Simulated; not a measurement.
# ScCl: energy and pressure over a range of volumes

An exercise on one series of results from a longer session: the logs are not shown, and one member is left open.

Method: DFT PBEsol, scalar-relativistic.

## The system as given

Symmetry: R-3m, No. 166, trigonal system. The conventional cell has a = 3.473 Å, b = 3.473 Å, c = 26.710 Å, α = 90.00°, β = 90.00°, γ = 120.00°. Around Sc (site symmetry 3m) lie 3 Cl at 2.59 Å. Around Cl (site symmetry 3m) lie 3 Sc at 2.59 Å.

Structure file:

```xyz
4
Lattice="1.7365 1.0026 8.9033 -1.7365 1.0026 8.9033 0.0000 -2.0051 8.9033" Properties=species:S:1:pos:R:3 pbc="T T T"
Sc    0.0000    0.0000    5.7079
Sc    0.0000    0.0000   21.0021
Cl    0.0000    0.0000   10.4543
Cl    0.0000    0.0000   16.2557
```

Atoms are numbered in the order of the input: Sc1, Sc2, Cl3, Cl4.

Set-up of the first run:

input.yaml reads:

```yaml
crystal:
  lattice:
    - [1.7130317126, 0.9890193204, 8.7829999791]
    - [-1.7130317126, 0.9890193204, 8.7829999791]
    - [0.0, -1.9780386408, 8.7829999791]
  atoms:
    - { symbol: Sc, position: [0.2137, 0.2137, 0.2137] }
    - { symbol: Sc, position: [0.7863, 0.7863, 0.7863] }
    - { symbol: Cl, position: [0.3914, 0.3914, 0.3914] }
    - { symbol: Cl, position: [0.6086, 0.6086, 0.6086] }
kpoints:
  mp_grid: { grid: [10, 10, 10] }
  band_path:
    path:
      - [0.0, 0.0, 0.0]
      - [0.5, 0.5, 0.5]
      - [0.8248799117, 0.1751200883, 0.5]
      - [0.5, -0.1751200883, 0.1751200883]
      - [0.5, 0.0, 0.0]
      - [0.0, 0.0, 0.0]
      - [0.3375600441, -0.3375600441, 0.0]
      - [0.6624399559, 0.0, 0.3375600441]
      - [0.5, 0.0, 0.5]
    npoints: 5
scf:
  occupations: { method: fermi_dirac, width: 0.02 }
hamiltonian:
  xc: pbesol
  pseudopotentials: { kind: all_electron, lapw: { basis_error: 0.001 } }
output:
  forces: true
  stress: true
  eigenvalues: true
```

Launch:

```bash
dft run input.yaml --threads 1 --pin off --max-ram 4096MiB --backend cpu --events-out ev --progress --plain --runs-dir out
```

Among the steps run: Volume × 0.96, LAPW; Volume × 0.96, PAW; Volume × 0.96, crystal datasets; Volume × 0.99, LAPW; Volume × 0.99, PAW; Volume × 0.99, crystal datasets; Volume × 1.02, LAPW; Volume × 1.02, PAW; Volume × 1.02, crystal datasets; Volume × 1.06, LAPW; Volume × 1.06, PAW; Volume × 1.06, crystal datasets.

One of the session's tables, all rows but one given; the rest of the session is left out.

It belongs to the step «The equation of state». 

```
          method  volume (Å³/atom)  pressure (GPa)  largest force (eV/Å)
            LAPW            22.321            0.68                 0.335
            LAPW            23.018           -1.12                 0.403
            LAPW            23.716           -2.66                 0.540
            LAPW            24.646           -4.38                 0.753
             PAW            22.321            0.67                 0.336
             PAW            23.018           -1.13                 0.404
             PAW            23.716               ?                     ?
             PAW            24.646           -4.38                 0.755
crystal datasets            22.321            0.68                 0.335
crystal datasets            23.018           -1.12                 0.403
crystal datasets            23.716           -2.66                 0.539
crystal datasets            24.646           -4.38                 0.753
```

**Question.** Estimate the row for PAW, 23.716.

As computed: pressure (GPa): -2.67; largest force (eV/Å): 0.541. In the column «pressure (GPa)» it lies between crystal datasets, 24.646 (-4.38) and LAPW, 23.716 (-2.66).

Limits of these values: Shape and positions are held, so a fully relaxed modulus can be lower. Warnings in the runs' records: crystal datasets made.

Time and hardware: 12 timed runs behind this (inputs of 4 atoms) took 15 s to 1.9 min of wall time each (median 65 s), on one thread of Arm Neoverse V1. The hosts were shared, so the times are rough. The program was a development build.
